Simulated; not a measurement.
TaCo: do energies and stresses tell the same story?

The calculation used an electronic-structure code, DFT r2SCAN, scalar-relativistic, plane waves, PAW.

Plane waves to 500 eV, a k mesh through Γ of 14×14×14 on the computed 2-atom cell and Gaussian smearing (0.10 eV); collinear spin from starting moments 0.2 1.86 μB.

Relaxed cell: Pm-3m, a = 3.071 Å, b = 3.071 Å, c = 3.071 Å, α = 90.00°, β = 90.00°, γ = 90.00°, 2 atoms in the primitive cell. Whether it is the stable form of this composition wasn't checked.

Energies at zero smearing and pressures from the stress tensor, at volumes with shape and atoms relaxed:
```
V (Å³/atom) E − E(first) (meV/atom) P (GPa)
     13.617                     0.00    15.42
     14.051                   -30.37     7.14
     14.486                   -39.90     0.00
     14.920                   -31.34    -6.16
     15.355                    -7.27   -11.42
```

Task: Check P = −dE/dV between neighbouring volumes, and get the bulk modulus from the pressures alone.

Result: With 1 eV/Å³ = 160.2 GPa:
| middle V (Å³/atom) | −ΔE/ΔV (GPa) | mean P (GPa) |
| --- | --- | --- |
| 13.834 | 11.197 | 11.280 |
| 14.268 | 3.513 | 3.571 |
| 14.703 | -3.156 | -3.079 |
| 15.138 | -8.873 | -8.788 |

The two differ by 0.09 GPa at most. The mean of two end pressures misses the average over a step by about ΔV² P″/12, up to 0.10 GPa here; with that taken off 0.03 GPa remains. The stress is the derivative of the free energy, not of the energy at zero smearing, and with free energies 0.00 GPa remains. Around V = 14.486 Å³/atom, the two neighbours give B = −V ΔP/ΔV = 14.486 × 13.30 / 0.869 = 221.7 GPa, against B0 = 221.0 GPa from the Birch–Murnaghan fit of the energies.

The state reached may not be the lowest one. Spin-orbit coupling is left out, which matters for the bands of heavy elements.

Only this magnetic start was tried.

Timing: 6 of the runs behind this (inputs of 2 atoms) needed 27 to 88 s of wall time each (median 28 s), on one thread (processor not recorded). For example: r2SCAN single point (4 runs), 27 to 28 s each; r2SCAN cell relaxation, 88 s. This isn't a like-for-like benchmark. The program was a development build.
